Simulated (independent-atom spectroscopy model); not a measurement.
**CdCl₂: ion backscattering**

Material: CdCl₂, density 4.068 g/cm³ (from a cell in the Crystallography Open Database). Simulated ion backscattering from a thin film (Rutherford cross sections with L'Ecuyer screening, mean atomic weights, no energy loss or resonances); ideal resolution, and atoms about as light as the ion give no peak.

Conditions: 2 MeV ⁷Li ions, scattering angle 150°.

```csv
energy (keV),assignment,relative intensity,kinematic factor,cross section (b/sr)
946,Cl,23.8,0.4728,0.899
1584,Cd,100.0,0.7920,7.56
```

Q: How do the shares of the listed intensity compare with the atomic fractions?

A: Cd: 80.8 % of the intensity, 33.3 % of the atoms; Cl: 19.2 % of the intensity, 66.7 % of the atoms. The Rutherford cross section grows roughly as Z².
